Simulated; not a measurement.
Here is a calculation.

Contents of input.yaml:

```yaml
crystal:
  lattice:
    - [3.044, 0.0, 0.0]
    - [0.0, 3.044, 0.0]
    - [0.0, 0.0, 3.044]
  atoms:
    - { symbol: Rh, position: [0.5, 0.5, 0.5], spin: 0.6 }
    - { symbol: Mn, position: [0.0, 0.0, 0.0], spin: 4.0 }
kpoints:
  mp_grid: { grid: [9, 9, 9] }
scf:
  occupations: { method: fermi_dirac, width: 0.05 }
hamiltonian:
  xc: pbe
  pseudopotentials: { kind: all_electron, lapw: { basis_error: 0.001 } }
magnetization:
  spin_polarized: true
output:
  forces: true
  stress: true
  eigenvalues: true
  populations: true
```

Potentials or basis: all-electron LAPW, scalar-relativistic.

Run with:

```console
$ dft run input.yaml --threads 2 --pin off --max-ram 6144MiB --backend cpu --events-out ev --progress --plain --runs-dir out
```

(1) Estimate the band gap on the k mesh.

(2) What does it give for the pressure?

(3) Predict the site moments.

Answers

(1) none (metal or under the smearing width).

(2) -2.0 GPa.

(3) Rh +0.52; Mn +3.54 μB.

A run of the PBE single point behind this (2 atoms in its input) took 16 s of wall time on 2 threads of Arm Neoverse V1, with a peak memory of 0.46 GiB. The host was shared with other jobs. The program was a development build.
